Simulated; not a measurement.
Runs of the program on I. It takes space group Cmce (No. 64, orthorhombic). The conventional cell has a = 7.270 Å, b = 4.790 Å, c = 9.793 Å, α = 90.00°, β = 90.00°, γ = 90.00°. Around I (site symmetry m) lie 1 I at 2.68 Å.

```tsv
level	gap on the mesh (eV)	pressure (GPa)	largest force (eV/Å)
r2SCAN	1.60	(d)	0.63
PBE	(b)	1.8	(c)
LDA	1.24	(a)	0.72
PBEsol	1.29	0.1	0.76
```

Alike in all rows: task band structure; potentials or basis all-electron LAPW, scalar-relativistic; no spin polarisation; cell as given; k mesh 7 × 7 × 3; cutoff (eV) 253; smearing fermi-dirac 0.05 eV; basis error allowed 0.002 eV/atom.

Q: Fill in the values left out.

A: (a) -0.9; (b) 1.34; (c) 0.85; (d) 1.2.

Caveats: spin-orbit coupling is left out, which moves the levels of the heavy elements.

A k mesh can miss the band edges, and the runs leave out spin-orbit coupling on I.

Time and hardware: 4 timed runs behind this (inputs of 4 atoms) needed 42 to 47 s of wall time each, on 2 threads of Arm Neoverse V2. The hosts were shared, so the times are rough. The program was a development build.
